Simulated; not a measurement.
# How AlCu$_{3}$ stores the work of compression

Method: DFT PBEsol, scalar-relativistic, plane waves, PAW. Settings: 420 eV cutoff, 12×12×12 k-mesh, Gaussian smearing of 0.10 eV, no spin polarisation.

The relaxed crystal:

```
Al Cu
1.0
     3.63187    0.00000    0.00000
     0.00000    3.63187    0.00000
     0.00000    0.00000    3.63187
Al Cu
1 3
Direct
  0.00000 0.00000 0.00000
  0.50000 0.50000 0.00000
  0.50000 0.00000 0.50000
  0.00000 0.50000 0.50000
```

Cell and atoms were relaxed at each target pressure within the start's symmetry (Pm-3m), at zero temperature; other phases can be more stable under pressure. H = E + PV with P the target; E is the free energy at the smearing used, whose derivative the pressure is, per atom and counted from zero pressure.

| P (GPa) | V (Å³/atom) | E − E0 (meV) | H − H0 (meV) |
| --- | --- | --- | --- |
| 0 | 11.977 | 0.0 | 0.0 |
| 3 | 11.753 | 2.1 | 222.1 |
| 8 | 11.427 | 13.1 | 583.7 |
| 15 | 11.042 | 40.5 | 1074.3 |
| 30 | 10.398 | 129.4 | 2076.3 |
| 60 | 9.514 | 371.5 | 3934.6 |

Problem. Thermodynamics gives dH/dP = V along a relaxed path. Integrate V over P by the trapezoid rule and compare with the computed enthalpies.

Solution. With 1 eV/Å³ = 160.22 GPa, each step adds the mean volume times ΔP / 160.22:
```tsv
P (GPa)	∫V dP (meV)	H − H0 (meV)	difference (meV)
3	222.2	222.1	0.0
8	583.9	583.7	0.2
15	1074.7	1074.3	0.4
30	2078.3	2076.3	2.0
60	3942.5	3934.6	8.0
```

V(P) curves upward, so the trapezoid rule runs high; integrating a smooth curve through the same points puts that excess at about 8.0 meV at 60 GPa, against the 8.0 meV found.

Problem. At 60 GPa, how much of the enthalpy change is stored energy and how much is the PV term?

Solution. E rises by 372 meV/atom and PV is 60 × 9.514 / 160.22 = 3563 meV/atom, so PV makes 91 % of ΔH. So between rival structures at high pressure a small difference in volume can outweigh the difference in energy: 1 % of this volume is worth 35.6 meV/atom at this pressure.

Problem. What bulk modulus do the lowest pressures give?

Solution. From the pressures that the runs reached, -2.99 GPa (12.226 Å³) and 3.01 GPa (11.753 Å³), B = −ΔP/Δln V = 6.00 / 0.0395 = 152 GPa, a mean over that range.

Time and hardware: 7 of the runs behind this (inputs of 4 atoms) took 46 to 64 s of wall time each (median 52 s), on one thread of AMD EPYC 7R43 (Zen 3) or Intel Xeon at 2.5 GHz (Skylake/Cascade Lake). For example: PBEsol cell relaxation, 46 s. Launch command of the longest: `dft run input.yaml --threads 1 --pin off --max-ram 2560MiB --backend cpu --events-out ev --progress --plain --runs-dir out`. The hosts were shared with other jobs. The program was a development build.
